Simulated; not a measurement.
These are results of DFT PBE, scalar-relativistic, plane waves, PAW, not measurements. Settings: cutoff 420 eV, Γ-centred meshes spaced at most about 0.3 Å⁻¹, and about 0.25 Å⁻¹ or finer for metals (2π included), Gaussian smearing. Spin is collinear in cells that carry moments; the others ran without spin or lost their moments.

These are static total energies at zero pressure.

Problem. Which of these relaxed structures of Al6Fe is the lowest in energy?
A.
(parallel moments up to 2.2 μB)
```xyz
7
Lattice="0.0000 3.8724 3.8724 3.8724 0.0000 3.8724 3.8724 3.8724 0.0000" Properties=species:S:1:pos:R:3 pbc="T T T"
Al    1.9362    1.9362    3.8724
Al    1.9362    3.8724    1.9362
Al    1.9362    1.9362    0.0000
Al    1.9362    0.0000    1.9362
Al    3.8724    1.9362    1.9362
Al    0.0000    1.9362    1.9362
Fe    0.0000    0.0000    0.0000
```

B.
(no moments)
```xyz
14
Lattice="3.7129 -3.2340 0.0000 3.7129 3.2340 0.0000 0.0000 0.0000 8.7848" Properties=species:S:1:pos:R:3 pbc="T T T"
Al    5.0276    0.0000    4.3924
Al    3.7129   -2.2876    0.8688
Al    5.0276    0.0000    0.0000
Al    3.7129    2.2876    7.9160
Al    2.3647   -1.8777    6.5886
Al    2.3981    0.0000    0.0000
Al    3.7129   -2.2876    3.5236
Al    5.0610    1.8777    2.1962
Al    2.3647    1.8777    2.1962
Al    5.0610   -1.8777    6.5886
Al    3.7129    2.2876    5.2612
Al    2.3981    0.0000    4.3924
Fe    3.7129   -0.2543    2.1962
Fe    3.7129    0.2543    6.5886
```

Solution. B. The other, A, lies 242 meV/atom higher. Forms: B Cmcm; A Fm-3m. Counting all near atoms (those within 1.25 times the shortest distance at each site): B has Al 11, Fe 10; A has Al 10, Fe 12. Origin: A, invented; B, reached from a Materials Project cell.

A magnetic state wasn't ruled out in cells without spin, among them Cmcm. The magnetic state reached may not be the lowest. Cells relaxed within their symmetry can be saddle points. Some candidate types were left out of the draw beforehand, so a known form may be missing.
